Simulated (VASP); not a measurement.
Crystal: CdHg2.

```
Hg Cd
1.0
    -2.05287    2.05287    4.49223
     2.05287   -2.05287    4.49223
     2.05287    2.05287   -4.49223
Hg Cd
2 1
Cartesian
  0.0000 0.0000 5.9901
  0.0000 0.0000 2.9943
  0.0000 0.0000 0.0000
```

The cell comes from a database or a generator and needn't be the stable form of this composition.

* Program: VASP 6.6.1
* Task: single point
* Functional: PBE
* Potentials or basis: VASP PAW PBE potentials, release 64 (Hg, Cd)
* Cutoff: 520 eV
* k mesh: 9 × 9 × 9
* Occupations: fermi-dirac, width 0.05 eV
* Spin: no spin polarisation

On this cell: pressure 0.1 GPa; largest force 0.005 eV/Å; band gap on the k mesh none (metal or under the smearing width).

The same run follows on a disturbed copy (atoms moved at random, drawn with an rms of 0.05 Å):

```xyz
3
Lattice="-2.0529 2.0529 4.4922 2.0529 -2.0529 4.4922 2.0529 2.0529 -4.4922" Properties=species:S:1:pos:R:3 pbc="T T T"
Hg   -0.0123    0.0577    5.9571
Hg    0.0016    0.0066    2.9616
Cd    0.0120   -0.0138    0.0198
```

Problem. What does the disturbed cell give?

Solution. The energy (extrapolated to zero smearing) moves by +2.4 meV/atom; pressure 0.2 GPa; largest force 0.195 eV/Å; band gap on the k mesh none (metal or under the smearing width).

Forces on the atoms (eV/Å):
```
Hg   0.020 -0.064  0.090
Hg  -0.004  0.020  0.099
Cd  -0.016  0.044 -0.189
```

Stress tensor (GPa, compression positive):
```
 0.23 -0.02 -0.01
-0.02  0.20  0.05
-0.01  0.05  0.12
```

Of two timed runs behind this (PBE single point; inputs of 3 atoms), the shorter took 2.8 min of wall time and the longer 14 min, on one MPI rank of AMD EPYC 7R43 (Zen 3). Launch command: `mpirun -np 1 vasp_std > vasp.out`. The hosts were shared with other jobs, which can slow a run.
